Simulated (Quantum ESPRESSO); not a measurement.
Te2Au under changes of volume

One of the cells (26.840 Å³/atom); the others are scaled copies at fixed shape and fractional positions:

```xyz
3
Lattice="3.5974 -2.2073 0.0000 3.5974 2.2073 0.0000 -0.0034 0.0000 5.0703" Properties=species:S:1:pos:R:3 pbc="T T T"
Au    0.0000    0.0000    0.0000
Te    2.2326    0.0000    3.6084
Te    4.9587    0.0000    1.4619
```

```yaml
Program: Quantum ESPRESSO 7.5
Functional: PBEsol
Potentials_or_basis: GBRV 1.5 PBEsol
Cutoff: 612 eV
Density_cutoff: 4898 eV
k_mesh: 7 × 7 × 5
Occupations: fermi-dirac, width 0.05 eV
Spin: no spin polarisation
```

```csv
volume (Å³/atom),energy over the lowest point (meV/atom),pressure (GPa),largest force (eV/Å)
25.230,7.85,3.1,0.694
25.767,0.85,1.1,0.534
26.303,0.00,-0.6,0.388
26.840,4.56,-2.1,0.254
27.377,13.90,-3.4,0.132
27.914,?,?,?
28.451,44.67,-5.7,0.081
```

Problem. What does the run at 27.914 Å³/atom give?

Solution. Energy over the lowest point 27.44 meV/atom; pressure -4.6 GPa; largest force 0.021 eV/Å.

Worked out: A Birch-Murnaghan fit of order 3 (a polynomial in V^(-2/3)) to the other rows has its minimum at 26.11 Å³/atom with B0 = V·E''(V) = 82 GPa and B' = 5.2 at fixed shape and positions, which overstates the stiffness. It gives 27.44 meV/atom at 27.914 Å³/atom, against the run's 27.44, and -dE/dV = -4.6 GPa, against -4.6.

Energies are extrapolated to zero smearing.

Cost: 7 timed runs behind this (PBEsol single point; inputs of 3 atoms) needed 80 to 86 s of wall time each (median 83 s), on 2 MPI ranks of Arm Neoverse N1. Launch command: `OMP_NUM_THREADS=1 mpirun -n 2 pw.x -nk 2 -in pw.in > pw.out`. The hosts were shared with other jobs.
